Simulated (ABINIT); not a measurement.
Runs of ABINIT 10.8.3 (patched build) on GaP. The structure is hexagonal, space group P6_3mc (No. 186). Conventional cell: a = 3.842 Å, b = 3.842 Å, c = 6.333 Å, α = 90.00°, β = 90.00°, γ = 120.00°. Ga (site symmetry 3m) is surrounded by 4 P at 2.36 to 2.37 Å. P (site symmetry 3m) has 4 Ga at 2.36 to 2.37 Å as nearest neighbours. Measurements of this composition are mostly on another form, of space group No. 216.

```tsv
task	level	potentials or basis	cell	k mesh	cutoff (eV)	smearing	fine-grid cutoff	cell freedom (optcell)	optimiser (ionmov)	cutoff smearing ecutsm (Ha)	force stop (Ha/bohr)	mesh quality	gap on the mesh (eV)	pressure (GPa)	largest force (eV/Å)
single point	LDA	JTH PAW LDA v2.0	as given	6 × 6 × 3	544	fermi-dirac 0.05 eV	1088.46 eV	-	-	-	-	not flagged	(a)	(b)	0.01
relaxation of cell and atoms	PBE	PseudoDojo NC SR PBE v0.4.1 standard	relaxed	6 × 6 × 3	980	fermi-dirac 0.05 eV	-	2	22	0.5	2e-05	not flagged	1.27	-	-
band structure	revPBE	JTH PAW PBE v2.0	as given	8 × 8 × 4	544	fermi-dirac 0.05 eV	1088.46 eV	-	-	-	-	not flagged	1.43	4.1	0.01
phonons at a zone-boundary q	LDA	PseudoDojo NC SR LDA v0.4.1 standard	cell relaxed at zero pressure by an earlier run	4 × 4 × 2, shifted	980	fixed	-	-	-	0.5	-	coarse	-	-	(c)
single point	PBE	JTH PAW PBE v2.0	as given	10 × 10 × 5	544	fermi-dirac 0.05 eV	1088.46 eV	-	-	-	-	not flagged	1.37	2.5	-
```

Alike in all rows: no spin polarisation.

Task: Estimate the missing entries.

Result: (a) 1.19; (b) -2.8; (c) 0.02.

Caveats: some runs use coarse meshes; an odd mesh through Γ misses points on the zone boundary, where band edges often lie (some runs); the PAW data sets were made with another functional, which shifts forces and pressure a little (some runs).

A k mesh can miss the band edges, and the runs leave out spin-orbit coupling on Ga.

Cost: the ABINIT run behind this took 18 min (wall time) on one thread of Arm Neoverse V2. Launch command: `abinit run.abi > log 2>&1`. The host was shared with other jobs.
